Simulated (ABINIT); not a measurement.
Crystal: HgS.

```
Hg S
1.0
     0.00000    2.92585    2.92585
     2.92585    0.00000    2.92585
     2.92585    2.92585    0.00000
Hg S
1 1
Cartesian
  0.0000 0.0000 0.0000
  4.3888 4.3888 4.3888
```

Measurements of this composition are mostly on another form, of space group No. 152.

| Property | Result |
| --- | --- |
| Program | ABINIT 10.8.3 (patched build) |
| Task | relaxation of cell and atoms |
| Functional | PBE |
| Potentials or basis | PseudoDojo NC SR PBE v0.4.1 standard |
| Cutoff | 898 eV |
| k mesh | 6 × 6 × 6 |
| Occupations | fermi-dirac, width 0.05 eV |
| Spin | no spin polarisation |

At the start: pressure 4.2 GPa; volume 25.05 Å³/atom.

Question: How do energy, volume and symmetry change on relaxing?

Answer: Over 5 steps the energy falls by 22.4 meV/atom and the volume is 26.87 Å³/atom (+7.3 %); space group F-43m (No. 216, to 0.05 Å).

Step by step:
```
step  energy change (eV)  largest force (eV/Å)  pressure (GPa)  volume (Å³)
   1              0.0000                0.0000            4.21        50.09
   2             -0.0152                0.0000            3.33        50.74
   3             -0.0444                0.0000            0.31        53.42
   4             -0.0447                0.0000            0.03        53.71
   5             -0.0447                0.0000            0.00        53.74
```

Final structure:
```xyz
2
Lattice="0.0000 2.9952 2.9952 2.9952 0.0000 2.9952 2.9952 2.9952 0.0000" Properties=species:S:1:pos:R:3 pbc="T T T"
Hg    0.0000    0.0000    0.0000
S     4.4928    4.4928    4.4928
```

The PBE cell relaxation behind this (2 atoms in its input) took 55 s (wall time) on 4 MPI ranks of Arm Neoverse V1. Command: `mpirun --bind-to none -np 4 abinit run.abi > log 2>&1`. The host was shared with other jobs, which can slow a run.
